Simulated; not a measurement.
# HfZn2: a hydrostatic pressure series

An exercise on one series of results from a longer session: the logs are not shown, and one member is left open.

Computed with an electronic-structure code (DFT PBEsol, scalar-relativistic, plane waves, PAW, unless a step's input says otherwise).

1 further run of the same task is left out (set aside as unsound or not needed).

## The structure to begin with

The structure is cubic, space group Fd-3m (No. 227). The conventional cell has a = 7.233 Å, b = 7.233 Å, c = 7.233 Å, α = 90.00°, β = 90.00°, γ = 90.00°. Around Hf (site symmetry -43m) lie 12 Zn at 3.00 Å and 4 Hf at 3.13 Å. Zn (site symmetry -3m) is surrounded by 6 Zn at 2.56 Å and 6 Hf at 3.00 Å.

As a file:

```
CELL_PARAMETERS angstrom
0.00000 3.61652 3.61652
3.61652 0.00000 3.61652
3.61652 3.61652 0.00000
ATOMIC_POSITIONS crystal
Hf 0.50000 0.50000 0.50000
Hf 0.75000 0.75000 0.75000
Zn 0.12500 0.12500 0.12500
Zn 0.62500 0.12500 0.12500
Zn 0.12500 0.12500 0.62500
Zn 0.12500 0.62500 0.12500
```

This cell was relaxed beforehand with the same method: volume 15.77 Å³/atom, gap on the mesh none (metal).

Set-up of the first run:

File input.yaml:

```yaml
crystal:
  lattice:
    - [0.0, 3.6507956456, 3.6507956456]
    - [3.6507956456, 0.0, 3.6507956456]
    - [3.6507956456, 3.6507956456, 0.0]
  atoms:
    - { symbol: Hf, position: [0.5, 0.5, 0.5] }
    - { symbol: Hf, position: [0.75, 0.75, 0.75] }
    - { symbol: Zn, position: [0.125, 0.125, 0.125] }
    - { symbol: Zn, position: [0.625, 0.125, 0.125] }
    - { symbol: Zn, position: [0.125, 0.125, 0.625] }
    - { symbol: Zn, position: [0.125, 0.625, 0.125] }
basis:
  ecutwfc: 420
kpoints:
  mp_grid: { grid: [8, 8, 8] }
hamiltonian:
  xc: pbesol
scf:
  occupations: { method: gaussian, width: 0.1 }
output:
  forces: true
  stress: true
  eigenvalues: true
relax:
  adjacent_minimum: "off"
  f_tol: 0.008
  max_steps: 50
  cell: { stress_tol: 0.08, p_target: -3.0 }
```

Command:

```sh
> dft run input.yaml --threads 1 --pin off --max-ram 2560MiB --backend cpu --events-out ev --progress --plain --runs-dir out
```

Steps of the session up to this table: Target pressure -3 GPa; Relaxing at 3 GPa; Relaxing at 8 GPa; 15 GPa; 30 GPa; 60 GPa.

One of the session's tables, all rows but one given; the rest of the session is left out.

Lengths are those of the vectors of the cell that was run:

| P (GPa) | V (Å³/atom) | a (Å) | b (Å) | c (Å) | ΔH (eV/atom) |
| --- | --- | --- | --- | --- | --- |
| -3 | 16.17 | 5.157 | 5.157 | 5.157 | -0.299 |
| 0 | 15.77 | 5.115 | 5.115 | 5.115 | 0.000 |
| 3 | 15.41 | 5.076 | 5.076 | 5.076 | 0.292 |
| 8 | 14.90 | 5.019 | 5.019 | 5.019 | 0.764 |
| 15 | ? | ? | ? | ? | ? |
| 30 | 13.33 | 4.836 | 4.836 | 4.836 | 2.690 |
| 60 | 12.05 | 4.676 | 4.676 | 4.676 | 5.056 |

Estimate the missing values for P (GPa) = 15.

Worked estimate for «V (Å³/atom)». A straight line through the neighbours (8, 14.90) and (30, 13.33) gives 14.90 + (13.33 − 14.90) × (15 − 8) / (30 − 8) = 14.40; a parabola fitted to 4 rows on both sides gives 14.36.

**Answer.** V (Å³/atom): 14.30; a (Å): 4.951; b (Å): 4.951; c (Å): 4.951; ΔH (eV/atom): 1.402. In «V (Å³/atom)» the line misses by +0.10 and the parabola by +0.06.

ΔH is E + PV over the energy at zero pressure; a, b and c are the vectors of the computed cell. 

Time and hardware: 7 timed runs behind this (inputs of 6 atoms) took 41 to 87 s of wall time each (median 52 s), on one thread of Arm Neoverse V1. Of these: PBEsol cell relaxation, 71 s. The hosts were shared, and the program was a development build.
